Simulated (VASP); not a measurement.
# SiO2 (P3_221) in VASP: reference runs, part 2 of 2

VASP 6.6.1. Earlier steps stand in the parts before.

### Step 3. Single point, PBE (atoms moved at random, drawn with an rms of 0.05 Å)

Input file INCAR:

```
PREC     = Accurate       # precision mode
ENCUT    = 520            # plane-wave cutoff, eV
EDIFF    = 1E-7           # SCF threshold, eV
ISMEAR   = -1             # smearing method
SIGMA    = 0.05           # smearing width, eV
LREAL    = False          # projectors in reciprocal space
LASPH    = True           # aspherical terms in the spheres
NELM     = 80             # most SCF steps
ALGO     = Normal         # electronic algorithm
ISIF     = 2              # what is computed and relaxed
LWAVE    = False          # write WAVECAR
LCHARG   = True           # write CHGCAR
GGA      = PE             # functional
LELF     = True           # ELF
LVHAR    = True         
NBANDS   = 34             # bands
```

Input file KPOINTS:

```
Automatic mesh
0
Gamma
  6 6 5
```

Input file POSCAR:

```
SiO2
1.0
    4.9165578074      0.0000000000      0.0000000000
   -2.4582789037      4.2578639604      0.0000000000
    0.0000000000      0.0000000000      5.4316252501
Si O
3 6
Direct
    0.4627540000      0.0008120000      0.6583750000
    0.5402600000      0.5319190000      0.0086960000
   -0.0051430000      0.4616750000      0.3297460000
    0.7297350000      0.1458430000      0.4545920000
    0.8638790000      0.5840900000      0.1244800000
    0.4057170000      0.2579620000      0.7849780000
    0.2747730000      0.4172180000      0.2153150000
    0.5914970000      0.8676640000      0.8780690000
    0.1550020000      0.7424920000      0.5580960000
```

Potentials or basis: VASP PAW PBE potentials, release 64 (Si, O).

Command:

```bash
$ cat potpaw_PBE.64/Si/POTCAR potpaw_PBE.64/O/POTCAR > POTCAR
$ mpirun -np 1 vasp_std > vasp.out
```

OUTCAR:

```text
PREC = Accurate
   ENCUT = 520
   EDIFF = 1E-7
   ISMEAR = -1
   LREAL = False
   LASPH = True
   NELM = 80
   ISIF = 2
   GGA = PE

 ion  position               nearest neighbor table
   1  0.463  0.001  0.658-   9 1.51   6 1.58   4 1.59   8 1.63   3 3.04   3 3.07   2 3.10
   2  0.540  0.532  0.009-   7 1.60   5 1.61   6 1.68   8 1.70   3 2.99   3 3.07   1 3.10
   3  0.995  0.462  0.330-   5 1.55   4 1.60   7 1.62   9 1.73   2 2.99   1 3.04   1 3.07   2 3.07

   4  0.730  0.146  0.455-   1 1.59   3 1.60
   5  0.864  0.584  0.124-   3 1.55   2 1.61
   6  0.406  0.258  0.785-   1 1.58   2 1.68
   7  0.275  0.417  0.215-   2 1.60   3 1.62
   8  0.591  0.868  0.878-   1 1.63   2 1.70
   9  0.155  0.742  0.558-   1 1.51   3 1.73

  LATTYP: Found a hexagonal cell.
 ALAT       =     4.9165578074
 C/A-ratio  =     1.1047617994

  Lattice vectors:

 A1 = (   4.9165578074,   0.0000000000,   0.0000000000)
 A2 = (  -2.4582789037,   4.2578639604,   0.0000000000)
 A3 = (   0.0000000000,   0.0000000000,   5.4316252501)

Analysis of symmetry for initial positions (statically):
[... 199 lines left out ...]
      3     -16.6488      2.00000
      4     -16.4818      2.00000
      5     -16.1970      2.00000
      6     -15.5009      2.00000
[... 877 lines left out ...]
     33      13.2636      0.00000
     34      13.6428      0.00000

 [... further k-points ...]

------------------------ aborting loop because EDIFF is reached ----------------------------------------

  FORCE on cell =-STRESS in cart. coord.  units (eV):
  Direction    XX          YY          ZZ          XY          YZ          ZX
  --------------------------------------------------------------------------------------
  -------------------------------------------------------------------------------------
  Total        8.5397645      3.2648169      4.0831152      2.8865046     -1.4639528      0.8784954
  in kB      120.3299535     46.0030555     57.5333271     40.6724286    -20.6278956     12.3784804
  external PRESSURE =      74.6221120 kB  Pullay stress =       0.0000000 kB

 VOLUME and BASIS-vectors are now :
 -----------------------------------------------------------------------------
  energy-cutoff  :      520.00
  volume of cell :      113.71
      direct lattice vectors                 reciprocal lattice vectors
     4.916557807  0.000000000  0.000000000     0.203394334  0.117429773  0.000000000
    -2.458278904  4.257863960  0.000000000     0.000000000  0.234859547  0.000000000
     0.000000000  0.000000000  5.431625250     0.000000000  0.000000000  0.184106958

 POSITION                                       TOTAL-FORCE (eV/Angst)
 -----------------------------------------------------------------------------------
      2.27316      0.00346      3.57605         2.499013      1.387197      2.815163
      1.34861      2.26484      0.04723        -1.161983      0.849014     -3.378091
      3.75635      1.96575      1.79106         2.050756      1.086035      3.090198
      3.22926      0.62098      2.46917         0.885129      0.310002     -1.197759
      2.81145      2.48698      0.67613        -1.446247      0.992244     -1.725535
      1.36059      1.09837      4.26371        -0.867264      2.539162      1.703556
      0.32530      1.77646      1.16951        -0.369897     -0.402604      0.873573
      0.77517      3.69440      4.76934         1.341400     -1.819805      1.364097
     -1.06318      3.16143      3.03137        -2.930906     -4.941244     -3.545200
 -----------------------------------------------------------------------------------
    total drift:                               -0.000211      0.000293      0.000117

  FREE ENERGIE OF THE ION-ELECTRON SYSTEM (eV)
  ---------------------------------------------------
  free  energy   TOTEN  =       -70.3478401111 eV

  energy  without entropy=      -70.3478401111  energy(sigma->0) =      -70.34784011
```

OSZICAR:

```text
N       E                     dE             d eps       ncg     rms          rms(c)
DAV:   1     0.276585071479E+03    0.27659E+03   -0.25291E+04  6264   0.131E+03
DAV:   2    -0.617024056292E+02   -0.33829E+03   -0.32684E+03  8042   0.303E+02
DAV:   3    -0.799117795279E+02   -0.18209E+02   -0.18130E+02  7912   0.739E+01
DAV:   4    -0.801066935672E+02   -0.19491E+00   -0.19472E+00  7848   0.859E+00
DAV:   5    -0.801094635277E+02   -0.27700E-02   -0.27687E-02  7898   0.101E+00    0.259E+01
DAV:   6    -0.703340945444E+02    0.97754E+01   -0.34523E+01  7294   0.317E+01    0.124E+01
DAV:   7    -0.703369602447E+02   -0.28657E-02   -0.10602E+00  7784   0.517E+00    0.453E+00
DAV:   8    -0.703342442913E+02    0.27160E-02   -0.57460E-02  7754   0.176E+00    0.179E+00
DAV:   9    -0.703462186285E+02   -0.11974E-01   -0.28108E-02  7320   0.120E+00    0.329E-01
DAV:  10    -0.703473974168E+02   -0.11788E-02   -0.22641E-03  7804   0.281E-01    0.155E-01
DAV:  11    -0.703477429223E+02   -0.34551E-03   -0.27998E-04  7168   0.120E-01    0.597E-02
DAV:  12    -0.703478220994E+02   -0.79177E-04   -0.67481E-05  7408   0.525E-02    0.123E-02
DAV:  13    -0.703478380805E+02   -0.15981E-04   -0.12742E-05  7288   0.268E-02    0.910E-03
DAV:  14    -0.703478397385E+02   -0.16580E-05   -0.23053E-06  7736   0.971E-03    0.581E-03
DAV:  15    -0.703478400223E+02   -0.28381E-06   -0.68688E-07  7344   0.595E-03    0.236E-03
DAV:  16    -0.703478401111E+02   -0.88832E-07   -0.84568E-08  5072   0.214E-03
   1 F= -.70347840E+02 E0= -.70347840E+02  d E =-.949204E-10
```

stdout:

```text
POSCAR found type information on POSCAR SiO
 POSCAR found :  2 types and       9 ions
 scaLAPACK will be used
 LDA part: xc-table for (Slater+PW92), standard interpolation
 POSCAR, INCAR and KPOINTS ok, starting setup
 FFT: planning ... GRIDC
 FFT: planning ... GRID_SOFT
 FFT: planning ... GRID
 WAVECAR not read
 entering main loop
```

Wall time 11 min (1 thread of Intel Xeon Platinum 8375C at 2.90GHz (Ice Lake), shared host); peak memory 0.39 GiB.

Results:

| Property | Result |
| --- | --- |
| Free energy | -70.3478 eV |
| Pressure | 7.5 GPa |
| Largest force | 6.751 eV/Å |
| Band gap on the k mesh | 5.62 eV, indirect (least direct gap 5.82 eV) |

Forces on the atoms (eV/Å):
```
Si   2.499  1.387  2.815
Si  -1.162  0.849 -3.378
Si   2.051  1.086  3.090
O    0.885  0.310 -1.198
O   -1.446  0.992 -1.726
O   -0.867  2.539  1.704
O   -0.370 -0.403  0.874
O    1.341 -1.820  1.364
O   -2.931 -4.941 -3.545
```

Stress tensor (GPa, compression positive):
```
12.03  4.07  1.24
 4.07  4.60 -2.06
 1.24 -2.06  5.75
```

Levels at points of the mesh, in eV from the valence-band top:
| k point | band 21 | band 22 | band 23 | band 24 | band 25 | band 26 | band 27 | band 28 |
| --- | --- | --- | --- | --- | --- | --- | --- | --- |
| (0.00, 0.00, 0.00) | -1.11 | -0.96 | -0.51 | -0.20 | 5.62 | 8.71 | 9.08 | 9.27 |
| (0.50, 0.00, 0.00) | -1.21 | -0.89 | -0.36 | 0.00 | 7.81 | 8.56 | 9.22 | 9.26 |
| (0.00, 0.50, 0.00) | -1.12 | -0.93 | -0.33 | -0.26 | 7.76 | 8.68 | 9.40 | 9.63 |
| (0.50, 0.50, 0.00) | -1.32 | -0.78 | -0.37 | -0.18 | 7.88 | 8.42 | 9.06 | 9.53 |

Caveat: an odd mesh through Γ misses points on the zone boundary, where band edges often lie.
